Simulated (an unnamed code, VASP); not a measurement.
**HgS: VASP beside the unnamed code**

```
Hg S
1.0
     4.30840    0.00000    0.00000
    -2.15420    3.73118    0.00000
     0.00000    0.00000    5.86850
Hg S
1 1
Direct
  0.00000 0.00000 0.44269
  0.66667 0.33333 0.43431
```

Alike in both runs: task single point; functional PBE; k mesh 6 × 6 × 4; occupations gaussian, width 0.1 eV; no spin polarisation.

|  | VASP | unnamed code |
| --- | --- | --- |
| version | VASP 6.6.1 | unnamed code |
| potentials or method | VASP PAW PBE potentials, release 64 (Hg, S) | scalar-relativistic, plane waves, PAW |
| plane-wave cutoff (eV) | 520 | 420 |
| valence electrons in the cell | 18 | 26 |

|  | VASP | unnamed code | unnamed code less VASP |
| --- | --- | --- | --- |
| gap on the k mesh at the Fermi level (eV) | none | none | - |
| pressure (GPa) | -0.3 | -0.5 | -0.17 |
| largest component of the traceless stress (GPa) | 0.30 | 0.48 | +0.181 |

A gap of «none» marks a metal or a gap that the smearing closes. The functional is the same, so the differences come from potentials, cutoffs and numerics. The two sets of potentials don't hold the same shells in valence.

Spin-orbit coupling is left out, which matters for the levels of Hg.

Cost of the runs:

- unnamed code: 6.6 s of wall time on 1 thread (processor not recorded), started by `dft run input.yaml --threads 1 --pin off --max-ram 1331MiB --backend cpu --events-out ev --progress --plain --runs-dir out`.

Each time is that of a single run on a host shared with other jobs, which can slow it. A time includes anything else that the run computed. The unnamed code was a development build.
